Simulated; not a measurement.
**AlP: a line through a two-coordinate scan**

Aim: follow the energy of AlP (P6_3mc, No. 186; 8 atoms in the cell) along one coordinate, amplitude of mode 6 (85 cm⁻¹), with the other held at amplitude of mode 4 (85 cm⁻¹) = −0.623 Å.

Program: an electronic-structure code. Level of theory: DFT PBE, scalar-relativistic, plane waves, PAW. These are calculated values, not measurements.

7 further runs of the same task are left out: 7 set aside as unsound or not needed. Runs told in other sessions of the task aren't counted.

## Step 1: The starting structure

It takes space group P6_3mc (No. 186, hexagonal). Conventional cell: a = 3.887 Å, b = 3.887 Å, c = 6.380 Å, α = 90.00°, β = 90.00°, γ = 120.00°. Around Al (site symmetry 3m) lie 4 P at 2.38 to 2.39 Å. Around P (site symmetry 3m) lie 4 Al at 2.38 to 2.39 Å.

Coordinates:

```cif
data_structure
_symmetry_space_group_name_H-M 'P6_3mc'
_symmetry_Int_Tables_number 186
_cell_length_a 3.8874
_cell_length_b 3.8874
_cell_length_c 6.3803
_cell_angle_alpha 90.000
_cell_angle_beta 90.000
_cell_angle_gamma 120.000
_cell_volume 83.50
loop_
_atom_site_label
_atom_site_type_symbol
_atom_site_symmetry_multiplicity
_atom_site_Wyckoff_symbol
_atom_site_fract_x
_atom_site_fract_y
_atom_site_fract_z
_atom_site_occupancy
Al1 Al 2 b 0.33333 0.66667 0.00004 1
P1 P 2 b 0.33333 0.66667 0.37496 1
```

It goes back to an entry of the Materials Project, which need not be the stable form.

This cell was relaxed beforehand with the same method: volume 20.88 Å³/atom, gap on the mesh 2.00 eV.

## Step 2: What is varied

The energy is mapped over two normal modes frozen in (zone-centre modes of the cell shown, which folds in the wave vector (0, 0, 1/2) of the primitive cell).

First coordinate, amplitude of mode 4 (85 cm⁻¹), largest displacement: 11 values from −0.623 Å. Second coordinate, amplitude of mode 6 (85 cm⁻¹), largest displacement: 11 values from −0.623 Å.

Nothing else is relaxed (the cell and all other modes fixed). Energies count from the relaxed high-symmetry cell. Points are written as (first, second).

The modes come from a phonon run on the reference cell, made beforehand.

Displacement patterns for an amplitude of 1 (Å):

```csv
atom,x1,y1,z1,x2,y2,z2
Al1,0.168,0.000,0.000,0.000,0.168,0.000
Al2,-0.168,0.000,0.000,0.000,-0.168,0.000
Al3,0.992,0.000,0.000,0.000,0.992,0.000
Al4,-0.992,0.000,0.000,0.000,-0.992,0.000
P5,1.000,0.000,0.000,0.000,1.000,0.000
P6,-1.000,0.000,0.000,0.000,-1.000,0.000
P7,-0.094,0.000,0.000,0.000,-0.094,0.000
P8,0.094,0.000,0.000,0.000,0.094,0.000
```

## Step 3: Grid point (−0.623 Å, −0.498 Å)

File input.yaml:

```yaml
crystal:
  lattice:
    - [3.887439441, 0.0, 0.0]
    - [-1.9437197205, 3.3666213116, 0.0]
    - [0.0, 0.0, 12.7606898798]
  atoms:
    - { symbol: Al, position: [0.2940671323, 0.6418543993, 2.16503e-05] }
    - { symbol: Al, position: [0.3725995343, 0.691478934, 0.5000216503] }
    - { symbol: Al, position: [0.4341940806, 0.1864341729, 0.2500216503] }
    - { symbol: Al, position: [0.8991392527, 0.4802324937, 0.7500216503] }
    - { symbol: P, position: [0.0990528029, 0.5186250683, 0.1874783497] }
    - { symbol: P, position: [0.5676138637, 0.814708265, 0.6874783497] }
    - { symbol: P, position: [0.688761221, 0.3472948569, 0.4374783497] }
    - { symbol: P, position: [0.6445721123, 0.3193718098, 0.9374783497] }
basis:
  ecutwfc: 420
kpoints:
  mp_grid: { grid: [9, 9, 2] }
hamiltonian:
  xc: pbe
  pseudopotentials: { kind: paw, paw: { folder: soft_1 } }
scf:
  occupations: { method: gaussian, width: 0.05 }
output:
  forces: true
  stress: true
  eigenvalues: true
  write_density: true
  write_potential: true
  elf: true
  volumetric_format: npy
```

Launch:

```bash
dft run input.yaml --threads 2 --pin off --max-ram 4096MiB --backend cpu --events-out ev --progress --plain --runs-dir out
```

The session goes on with these runs: the other points of the line.

Q: Predict the outcome of this session. Wanted: for each run, amplitude of mode 6; energy; slope; pressure; largest force on an atom.

As calculated:

| amplitude of mode 6 (85 cm⁻¹), largest displacement (Å) | step | energy (eV) | slope (eV per Å) | pressure (GPa) | band gap on the k-mesh (eV) | largest force on an atom (eV/Å) |
| --- | --- | --- | --- | --- | --- | --- |
| −0.623 | – | 1.27 | −2.04 | −1.85 | 0.61 | 1.03 |
| −0.498 | 3 | 1.04 | −1.65 | −1.62 | 0.78 | 0.93 |
| −0.374 | 4 | 0.86 | −1.25 | −1.41 | 0.94 | 0.83 |
| −0.249 | 5 | 0.73 | −0.83 | −1.25 | 1.09 | 0.74 |
| −0.125 | 6 | 0.65 | −0.41 | −1.15 | 1.21 | 0.66 |
| 0.000 | 7 | 0.63 | 0.00 | −1.11 | 1.31 | 0.60 |
| 0.125 | – | 0.65 | 0.41 | −1.15 | 1.21 | 0.66 |
| 0.249 | – | 0.73 | 0.83 | −1.25 | 1.09 | 0.74 |
| 0.374 | – | 0.86 | 1.25 | −1.41 | 0.94 | 0.83 |
| 0.498 | – | 1.04 | 1.65 | −1.62 | 0.78 | 0.93 |
| 0.623 | – | 1.27 | 2.04 | −1.85 | 0.61 | 1.03 |

Energies count from the relaxed high-symmetry cell. Rows without a step come from runs not printed here or follow by symmetry. Slopes come from the forces (and the stress, where the cell changes), not from differences of energies.

The lowest point computed on the line is at 0.000 Å, 0.63 eV from the zero. Energies and slopes round the minimum, fitted together, put the minimum at 0.0000 Å, with a curvature of about 3.3 eV per Å². The highest point computed, at −0.623 Å, lies 0.64 eV above the lowest. This is one cut through a surface in two coordinates; the map's lowest point lies off it.

These are semilocal Kohn-Sham gaps, which aren't the measured quantity. Such gaps usually fall short of the measured ones.

Run times: 7 timed runs behind this (inputs of 4 to 8 atoms) took 18 s to 18 min of wall time each (median 31 s), on 2 threads of Arm Neoverse N1. Of these: PBE cell relaxation (4 atoms), 18 s; PBE single point (5 runs, 8 atoms), 20 to 41 s each. Each time covers all that its run computed. The hosts were shared, and the program was a development build.
